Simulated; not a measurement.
Theory: DFT PBE, scalar-relativistic, plane waves, PAW. Settings: cutoff 420 eV, Γ-centred meshes spaced at most about 0.3 Å⁻¹ (2π included), Gaussian smearing. No spin polarisation.

These are static total energies at zero pressure.

Two forms of Ca2SiS4 were relaxed alike.

A.

```
CELL_PARAMETERS angstrom
13.69101 0.00000 0.00000
0.00000 8.23773 0.00000
0.00000 0.00000 6.24139
ATOMIC_POSITIONS crystal
Ca 0.00000 0.50000 0.00000
Ca 0.50000 0.00000 0.50000
Ca 0.00000 0.00000 0.00000
Ca 0.50000 0.50000 0.50000
Ca 0.22733 0.75000 0.48469
Ca 0.72733 0.75000 0.01531
Ca 0.77267 0.25000 0.51531
Ca 0.27267 0.25000 0.98469
Si 0.40665 0.75000 0.90575
Si 0.90665 0.75000 0.59425
Si 0.59335 0.25000 0.09425
Si 0.09335 0.25000 0.40575
S 0.33321 0.54362 0.76799
S 0.83321 0.95638 0.73201
S 0.66679 0.04362 0.23200
S 0.16679 0.45638 0.26799
S 0.66679 0.45638 0.23200
S 0.16679 0.04362 0.26799
S 0.33321 0.95638 0.76799
S 0.83321 0.54362 0.73201
S 0.40697 0.75000 0.24689
S 0.90697 0.75000 0.25311
S 0.59303 0.25000 0.75311
S 0.09303 0.25000 0.74689
S 0.55295 0.75000 0.77728
S 0.05295 0.75000 0.72272
S 0.44705 0.25000 0.22272
S 0.94705 0.25000 0.27728
```

B.

```
CELL_PARAMETERS angstrom
6.59909 0.00000 0.00000
0.00000 6.59909 0.00000
0.00000 0.00000 4.54405
ATOMIC_POSITIONS crystal
Ca 0.50000 0.00000 0.00000
Ca 0.00000 0.50000 0.00000
Si 0.00000 0.00000 0.50000
S 0.78837 0.21163 0.30674
S 0.21163 0.78837 0.30674
S 0.21163 0.21163 0.69326
S 0.78837 0.78837 0.69326
```

**Question.** Which would you expect to be lower, and how large is the difference?

**Answer.** A is lower, by 183 meV/atom. A has space group Pnma (No. 62), 25.1 Å³/atom and a gap of 3.11 eV on its mesh; B has space group P-42m (No. 111), 28.3 Å³/atom and a gap of 2.56 eV. Counting S atoms around Ca and Si (those within 1.25 times the shortest such distance or 1.15 times the sum of covalent radii, 1.27 where that leaves under three), A has Ca 6, Si 4 and B has Ca 4, Si 4. The denser one is the lower, and pressure would at first widen the difference. Origin: A, reached from a Materials Project cell; B, invented. Checks on B: imaginary modes on a 1×1×2 q mesh (to 88i cm⁻¹).

Kohn–Sham gaps at this level usually fall short of measured ones. Cells relaxed within their symmetry can be saddle points.
